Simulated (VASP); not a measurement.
Runs of VASP 6.6.1 on Ga2Cu. It takes space group P4/mmm (No. 123, tetragonal). The conventional cell has a = 2.830 Å, b = 2.830 Å, c = 5.839 Å, α = 90.00°, β = 90.00°, γ = 90.00°. Around Ga (site symmetry 4mm) lie 1 Ga at 2.39 Å and 4 Cu at 2.64 Å. Around Cu (site symmetry 4/mmm) lie 8 Ga at 2.64 Å and 4 Cu at 2.83 Å. 

```tsv
task	level	potentials or basis	spin	cell	k mesh	smearing	gap on the mesh (eV)	pressure (GPa)	largest force (eV/Å)
single point	PBEsol+D3(BJ)	VASP PAW PBE potentials, release 64 (Ga_d, Cu)	SOC, no magnetisation	volume scaled by 1.04	7 × 7 × 4	methfessel-paxton 0.2 eV	-	(b)	0.98
single point	PBE	VASP PAW PBE potentials, release 64 (Ga_d, Cu)	off	as given	9 × 9 × 5	fermi-dirac 0.05 eV	none	(a)	0.93
single point	LDA	VASP PAW LDA potentials, release 64 (Ga_d, Cu_pv)	off	as given	9 × 9 × 5	gaussian 0.1 eV	none	-7.4	1.03
single point	PBE	VASP PAW PBE potentials, release 64 (Ga_d, Cu)	off	atoms moved at random, drawn with an rms of 0.05 Å	9 × 9 × 5	fermi-dirac 0.05 eV	none	1.7	0.87
```

Alike in all rows: cutoff (eV) 520.

Task: Fill in the values left out.

Result: (a) 1.6; (b) -10.0.

Caveats: the PAW data sets were made with another functional, which shifts forces and pressure a little (some runs); forces of over 1 eV/Å show positions far from the minimum, so gaps and moduli don't describe the material at rest (some runs).

A k mesh can miss the band edges, and rows without SOC leave out spin-orbit coupling on Ga.

A gap of «none» marks a metal or a gap under the smearing width.

The runs don't all hold the same shells in valence.

Wall time of the runs with 3 atoms in the input: LDA single point, 47 s; PBE single point (2 runs), 33 s to 2.2 min each; PBEsol+D3(BJ) single point with spin-orbit coupling, 2.3 min. They ran on one MPI rank of AMD EPYC 9R45 (Zen 5). Launch command of the longest: `mpirun -np 1 vasp_ncl > vasp.out`. The times give a sense of scale, and aren't a controlled comparison. The hosts were shared with other jobs.
